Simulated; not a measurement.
(100) slab cut from the bulk of AlGaP2, 15 Å of vacuum:

```yaml
crystal:
  lattice:
    - [3.85908, 0.00000, 0.00000]
    - [0.00000, 5.45235, 0.00000]
    - [0.00000, 0.00000, 24.64771]
  atoms:
    - { symbol: Al, position: [0.50000, 0.50000, 0.30429] }
    - { symbol: P, position: [0.00000, 0.24968, 0.30429] }
    - { symbol: Ga, position: [0.00000, 0.00000, 0.38257] }
    - { symbol: P, position: [0.50000, 0.75032, 0.38257] }
    - { symbol: Al, position: [0.50000, 0.50000, 0.46086] }
    - { symbol: P, position: [0.00000, 0.24968, 0.46086] }
    - { symbol: Ga, position: [0.00000, 0.00000, 0.53914] }
    - { symbol: P, position: [0.50000, 0.75032, 0.53914] }
    - { symbol: Al, position: [0.50000, 0.50000, 0.61743] }
    - { symbol: P, position: [0.00000, 0.24968, 0.61743] }
    - { symbol: Ga, position: [0.00000, 0.00000, 0.69571] }
    - { symbol: P, position: [0.50000, 0.75032, 0.69571] }
```

Theory: DFT PBEsol, scalar-relativistic, plane waves, PAW. Plane waves to 420 eV, a k mesh through Γ of 7×5×1 on the computed 12-atom cell and Gaussian smearing (0.05 eV); no spin polarisation. A dipole correction removes the field between periodic images along c.

This base run converges in 9 iterations with a largest force of 2.021 eV/Å.

One setting at a time is then changed, some of them on purpose to poor values; changes count from the base run, energies are extrapolated to zero smearing, atoms stay where they are, and risky runs are capped at 50 to 100 iterations.

(1) What does each change do? cutoff 300 eV; field of 4.0 V/Å along c; cutoff 120 eV.

 In some of the runs (cutoff 300, field 4.0, cutoff 120) charge leaks into the vacuum, so their work functions can be off.

## Answers

(1)
```json
{"change": "cutoff 300 eV", "outcome": "converged with warnings", "SCF iterations": "10", "ΔE (meV/atom)": "+58.6", "largest force (eV/Å)": "2.024", "largest change of a force (eV/Å)": "0.005"}
{"change": "field of 4.0 V/Å along c", "outcome": "converged with warnings", "SCF iterations": "21", "ΔE (meV/atom)": "-934.5", "largest force (eV/Å)": "1.511", "largest change of a force (eV/Å)": "1.250"}
{"change": "cutoff 120 eV", "outcome": "converged with warnings", "SCF iterations": "13", "ΔE (meV/atom)": "+23991.3", "largest force (eV/Å)": "3.762", "largest change of a force (eV/Å)": "1.999"}
```

Cost: 4 runs of about 5.7 core-minutes in all, on Intel Xeon Processor @ 2.50GHz (Skylake/Cascade Lake) (shared hosts).